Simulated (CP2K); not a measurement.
**GaAs: band structure with PBE**

**Experimental background.**

From “Evidence of valence band perturbations in GaAsN/GaAs(001): A combined variable-angle spectroscopic ellipsometry and modulated photoreflectance investigation”, 2008, arxiv:0805.2212, for a bulk crystal of GaAs at 300 K: band gap 1.418 ± 0.005 eV (direct).

The system is GaAs.

```
CELL_PARAMETERS angstrom
3.99777 0.00000 0.00000
1.99888 3.46217 0.00000
1.99888 1.15406 3.26417
ATOMIC_POSITIONS crystal
As 0.75000 0.75000 0.75000
Ga 0.00000 0.00000 0.00000
```

```
Program                                : CP2K 2026.2
Task                                   : band structure
Functional                             : PBE
Potentials or basis                    : GTH_POTENTIALS As GTH-PBE-q5, Ga GTH-PBE-q13; DZVP-MOLOPT-SR-GTH basis
Density cutoff                         : 6123 eV
k mesh                                 : 8 × 8 × 8
Occupations                            : fermi-dirac, width 0.05 eV
Spin                                   : no spin polarisation
SCF solver                             : diagonalisation with k points
Quickstep method                       : GPW
EPS_DEFAULT                            : 1.0E-10
EPS_SCF                                : 1.0E-6
MAX_SCF                                : 100
SCF_GUESS                              : ATOMIC
k points reduced by the point group    : yes
Mesh centred on Gamma                  : yes
CHOLESKY                               : OFF
EPS_EIGVAL                             : 1.0E-7
MIXING METHOD                          : BROYDEN_MIXING
MIXING ALPHA                           : 0.4
NBUFFER                                : 8
NGRIDS                                 : 5
Basis sets                             : As DZVP-MOLOPT-SR-GTH-q5, Ga DZVP-MOLOPT-SR-GTH-q13
Potentials                             : As GTH-PBE-q5 of GTH_POTENTIALS, Ga GTH-PBE-q13 of GTH_POTENTIALS
ADDED_MOS                              : [10]
Points a segment of the path (NPOINTS) : 10
Bands added on the path                : 6
REL_CUTOFF (Ry)                        : 60 Ry
MIXING BETA (1/bohr)                   : 1.5 1/bohr
CUTOFF of the grids                    : 450 Ry
```

* Pressure: 4.2 GPa
* Band gap on the k mesh: 0.50 eV, direct
* Band gap along the path: 0.50 eV, direct
* Mulliken charges: As -0.20; Ga +0.20 e
* Hirshfeld charges: As -0.13; Ga +0.13 e

Levels at the corners of the path, in eV from the valence-band top:
```tsv
point	band 6	band 7	band 8	band 9	band 10	band 11	band 12	band 13
Γ	-12.75	0.00	0.00	0.00	0.50	3.77	3.77	3.77
X	-10.26	-6.85	-2.70	-2.70	1.56	1.68	10.45	10.45
W	-10.20	-6.67	-3.55	-3.37	4.67	4.84	5.61	6.35
K	-10.30	-6.66	-3.88	-2.28	2.01	4.74	8.29	8.30
Γ	-12.75	0.00	0.00	0.00	0.50	3.77	3.77	3.77
L	-11.00	-6.66	-1.15	-1.15	1.01	4.75	4.75	8.85
U	-10.30	-6.66	-3.88	-2.28	2.01	4.74	8.29	8.30
W	-10.20	-6.67	-3.55	-3.37	4.67	4.84	5.61	6.35
L	-11.00	-6.66	-1.15	-1.15	1.01	4.75	4.75	8.85
K	-10.30	-6.66	-3.88	-2.28	2.01	4.74	8.29	8.30
U	-10.30	-6.66	-3.88	-2.28	2.01	4.74	8.29	8.30
X	-10.26	-6.85	-2.70	-2.70	1.56	1.68	10.45	10.45
```

Wall time 24 s on 1 thread of Arm Neoverse V2, with other jobs on the host, peak memory 0.28 GiB.

Against the measured gap of GaAs, 1.418 eV (direct; 300 K; “Evidence of valence band perturbations in GaAsN/GaAs(001): A combined variable-angle spectroscopic ellipsometry and modulated photoreflectance investigation”, 2008, arxiv:0805.2212), the calculated 0.50 eV is off by -0.92 eV. 3 values of this kind are on record (1.412 to 1.51 eV); this one was drawn at random among those near their median, those with a stated uncertainty first. Spin-orbit coupling on As, Ga is left out. The value is that of PBE in an atomic basis (GTH_POTENTIALS As GTH-PBE-q5, Ga GTH-PBE-q13; DZVP-MOLOPT-SR-GTH basis), whose error adds to the functional's,, without temperature or zero-point motion. Semilocal functionals fall short of measured gaps as a rule.

Caveat: Mulliken charges move with the basis; the basis of atomic orbitals isn't converged, which shifts pressures, moduli and gaps; the run breaks the cell's symmetry a little.
